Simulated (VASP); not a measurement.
# LiMg: single point with PBEsol

Crystal: LiMg.

```
CELL_PARAMETERS angstrom
1.72517 -2.46981 0.00000
1.72517 2.46981 0.00000
0.00000 0.00000 4.86723
ATOMIC_POSITIONS crystal
Li 0.00000 0.00000 0.00000
Mg 0.50000 0.50000 0.50000
```

The cell comes from a database or a generator and needn't be the stable form of this composition.

```json
{
  "Program": "VASP 6.6.1",
  "Task": "single point",
  "Functional": "PBEsol",
  "Potentials or basis": "VASP PAW PBE potentials, release 64 (Li_sv, Mg)",
  "Cutoff": "520 eV",
  "k mesh": "22 × 22 × 12",
  "Occupations": "gaussian, width 0.15 eV",
  "Spin": "no spin polarisation"
}
```

```yaml
Band_gap_on_the_k_mesh: none (metal or under the smearing width)
```

Levels at points of the mesh, in eV from the Fermi level:
```tsv
k point	band 1	band 2	band 3	band 4	band 5	band 6	band 7	band 8
(0.00, 0.00, 0.00)	-45.64	-5.68	-0.51	1.60	10.24	10.59	11.45	14.16
(0.50, 0.00, 0.00)	-45.63	-1.64	-1.16	3.55	4.33	4.62	6.82	9.48
(0.50, 0.50, 0.00)	-45.63	-0.68	0.85	4.87	5.03	5.04	5.79	5.85
(0.00, 0.00, 0.50)	-45.64	-5.12	-2.88	6.77	8.49	10.98	11.08	12.48
(0.50, 0.00, 0.50)	-45.63	-0.96	-0.14	0.00	2.30	10.00	10.22	10.41
(0.50, 0.50, 0.50)	-45.63	0.50	1.19	1.20	3.25	6.42	6.54	7.78
```

Run time: 2.2 min on 1 thread of Intel(R) Xeon(R) Platinum 8488C (Sapphire Rapids), with other jobs on the host, peak memory 0.48 GiB.
